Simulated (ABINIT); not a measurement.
The system is InP.

```
In P
1.0
     4.16811    0.00000    0.00000
    -2.08406    3.60969    0.00000
     0.00000    0.00000    6.83999
In P
2 2
Direct
  0.33333 0.66667 0.00020
  0.66667 0.33333 0.50020
  0.33333 0.66667 0.37480
  0.66667 0.33333 0.87480
```

Measurements of this composition are mostly on another form, of space group No. 216.

Base run:

| Item | Value |
| --- | --- |
| Program | ABINIT 10.8.3 (patched build) |
| Functional | AM05 |
| Potentials or basis | JTH PAW PBE v2.0 |
| Cutoff | 707 eV |
| k mesh | 7 × 7 × 4 |
| Occupations | fermi-dirac, width 0.05 eV |
| Spin | no spin polarisation |

Its results: band gap on the k mesh 0.63 eV, direct; pressure -0.9 GPa.

Q: The run is repeated on the same cell with these changes: functional from AM05 to RPBE. What comes out?

A: Band gap on the k mesh 0.77 eV, direct; pressure 3.2 GPa.

RPBE binds less tightly than AM05, so the same cell stands under more pressure.

Caveats: the PAW data sets were made with another functional, which shifts forces and pressure a little; spin-orbit coupling is left out, which moves the levels of the heavy elements.

Wall times with 4 atoms in the input: RPBE single point, 95 s; AM05 single point, 1.7 min. They ran on one thread of Arm Neoverse V1. Launch command: `abinit run.abi > log 2>&1`. Each time covers all that its run computed. The hosts were shared, so the times are rough.
